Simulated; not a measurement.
MgS:

```
S Mg
1.0
     4.03462    0.00000    0.00000
    -2.01731    3.49409    0.00000
     0.00000    0.00000    6.43229
S Mg
2 2
Direct
  0.66667 0.33333 0.87924
  0.33333 0.66667 0.37924
  0.33333 0.66667 0.99575
  0.66667 0.33333 0.49575
```

The cell comes from a database or a generator and needn't be the stable form of this composition.

Base run:

```yaml
Program: an electronic-structure code
Functional: r2SCAN
Potentials_or_basis: all-electron LAPW, scalar-relativistic
Cutoff: 191 eV (chosen from the basis error)
Basis_error_allowed: 0.002 eV/atom
k_mesh: 8 × 8 × 4
Occupations: fermi-dirac, width 0.05 eV
Spin: no spin polarisation
```

Its results: band gap on the k mesh 4.12 eV, direct; pressure 0.0 GPa; largest force 0.055 eV/Å.

The run is repeated on the same cell with these changes: functional from r2SCAN to LDA. What comes out?

Band gap on the k mesh 3.15 eV, direct; pressure -2.1 GPa; largest force 0.052 eV/Å.

r2SCAN gives the wider gap, since meta-GGAs in the generalised Kohn-Sham scheme recover part of the derivative discontinuity.

Wall time of the runs with 4 atoms in the input: LDA band structure, 13 s; r2SCAN band structure, 16 s. They ran on 2 threads of Arm Neoverse V1. This isn't a like-for-like benchmark. The hosts were shared, and the program was a development build.
